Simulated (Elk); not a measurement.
Crystal: Si.

```xyz
2
Lattice="0.0000 2.7219 2.7219 2.7219 0.0000 2.7219 2.7219 2.7219 0.0000" Properties=species:S:1:pos:R:3 pbc="T T T"
Si    2.7219    2.7219    2.7219
Si    4.0828    4.0828    4.0828
```

Base run:

```yaml
Program: Elk 11.2.3 (patched build)
Functional: TB-mBJ
Potentials_or_basis: APW+lo
rgkmax: 8
k_mesh: 8 × 8 × 8
Occupations: fermi-dirac, width 0.05 eV
Spin: no spin polarisation
```

Its results: band gap on the k mesh 1.29 eV, indirect (least direct gap 3.22 eV).

The run is repeated on the same cell with these changes: functional from TB-mBJ to PBE; tasks from [0, 21] to [0]. What comes out?

Band gap on the k mesh 0.63 eV, indirect (least direct gap 2.56 eV).

Caveats: this is a model potential without an energy functional, so only levels have meaning (some runs).

A k mesh can miss the band edges.

Not every run made on this cell is shown here.

Wall time of the runs with 2 atoms in the input: PBE single point, 3.6 s on 4 threads of Intel Xeon 6975P-C (Granite Rapids); TB-mBJ band structure, 29 s on 2 threads of Arm Neoverse V1. Each time covers all that its run computed. The hosts were shared, so the times are rough.
